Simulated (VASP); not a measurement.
Runs of VASP 6.6.1 on LaGe3Rh. The structure is tetragonal, space group I4mm (No. 107). Conventional cell: a = 4.432 Å, b = 4.432 Å, c = 10.101 Å, α = 90.00°, β = 90.00°, γ = 90.00°. La (site symmetry 4mm) is surrounded by 12 Ge at 3.23 to 3.46 Å and 5 Rh at 3.43 to 3.53 Å. Rh (site symmetry 4mm) has 5 Ge at 2.41 to 2.45 Å as nearest neighbours. Around Ge (site symmetry 4mm) lie 1 Rh at 2.41 Å and 4 Ge at 2.73 Å. Ge (site symmetry 2mm) is surrounded by 2 Rh at 2.45 Å and 2 Ge at 2.73 Å. The cell is a database's computed one.

```csv
level,potentials or basis,gap on the mesh (eV),pressure (GPa),relaxed volume (Å³/atom),largest force (eV/Å)
BLYP,"VASP PAW PBE potentials, release 64 (La, Rh_pv, Ge_d)",none,0.0,21.60,-
AM05,"VASP PAW PBE potentials, release 64 (La, Rh_pv, Ge_d)",none,0.0,19.31,0.01
PBE,"VASP PAW PBE potentials, release 64 (La, Rh_pv, Ge_d)",none,0.0,(a),0.01
PBEsol,"VASP PAW PBE potentials, release 64 (La, Rh_pv, Ge_d)",none,0.0,19.38,0.01
RPBE,"VASP PAW PBE potentials, release 64 (La, Rh_pv, Ge_d)",none,0.0,(b),0.01
PW91,"VASP PAW PBE potentials, release 64 (La, Rh_pv, Ge_d)",none,0.0,20.28,0.01
revPBE,"VASP PAW PBE potentials, release 64 (La, Rh_pv, Ge_d)",none,0.0,20.55,-
LDA,"VASP PAW LDA potentials, release 64 (La, Rh_pv, Ge_d)",none,0.0,18.99,0.01
```

Alike in all rows: task relaxation of cell and atoms; no spin polarisation; cell relaxed; k mesh 7 × 7 × 7; cutoff (eV) 600; smearing fermi-dirac 0.05 eV.

Q: Estimate the missing entries.

A: (a) 20.23; (b) 20.68.

Caveats: the PAW data sets were made with another functional, which shifts forces and pressure a little (some runs).

A k mesh can miss the band edges, and the runs leave out spin-orbit coupling on Ge, La, Rh.

A gap of «none» marks a metal or a gap under the smearing width.

Time and hardware: 8 timed runs behind this (inputs of 5 atoms) took 13 to 37 min of wall time each (median 14 min), on one MPI rank of Intel Xeon 6975P-C (Granite Rapids). Among them: revPBE cell relaxation, 13 min; RPBE cell relaxation, 13 min; PBEsol cell relaxation, 14 min; PBE cell relaxation, 15 min; LDA cell relaxation, 16 min; BLYP cell relaxation, 37 min. Launch command: `mpirun -np 1 vasp_std > vasp.out`. This isn't a like-for-like benchmark. The hosts were shared, so the times are rough.
